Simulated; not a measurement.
Runs of the program on AgI. Symmetry: Fm-3m, No. 225, cubic system. Conventional cell: a = 6.169 Å, b = 6.169 Å, c = 6.169 Å, α = 90.00°, β = 90.00°, γ = 90.00°. I (site symmetry m-3m) has 6 Ag at 3.08 Å as nearest neighbours. Ag (site symmetry m-3m) is surrounded by 6 I at 3.08 Å. Measurements of this composition are mostly on another form, of space group No. 229.

| potentials or basis | cutoff (eV) | basis error allowed | gap on the mesh (eV) | pressure (GPa) |
| --- | --- | --- | --- | --- |
| all-electron PAW datasets made for the crystal | 240 | - | 0.63 | -3.3 |
| all-electron LAPW, non-relativistic | 196 | 0.001 eV/atom | (a) | -1.4 |
| all-electron LAPW, scalar-relativistic | 196 | 0.001 eV/atom | 0.63 | -3.3 |
| all-electron LAPW, inner shells corrected to Dirac's equation | 196 | 0.001 eV/atom | 0.63 | -3.3 |

Alike in all rows: task band structure; level PBEsol; no spin polarisation; cell as given; k mesh 8 × 8 × 8; smearing fermi-dirac 0.05 eV.

Problem. Estimate the missing entries.

Solution. (a) 1.37.

Caveats: spin-orbit coupling is left out, which moves the levels of the heavy elements; relativity is left out, which matters for the heavier elements (some runs).

A k mesh can miss the band edges, and the runs leave out spin-orbit coupling on Ag, I.

The runs don't all hold the same shells in valence.

Run times: 4 timed runs behind this (PBEsol band structure; inputs of 2 atoms) took 12 to 16 s of wall time each, on one thread of Arm Neoverse V2. Launch command: `dft run input.yaml --threads 1 --pin off --max-ram 3072MiB --backend cpu --events-out ev --progress --plain --runs-dir out`. The hosts were shared, and the program was a development build.
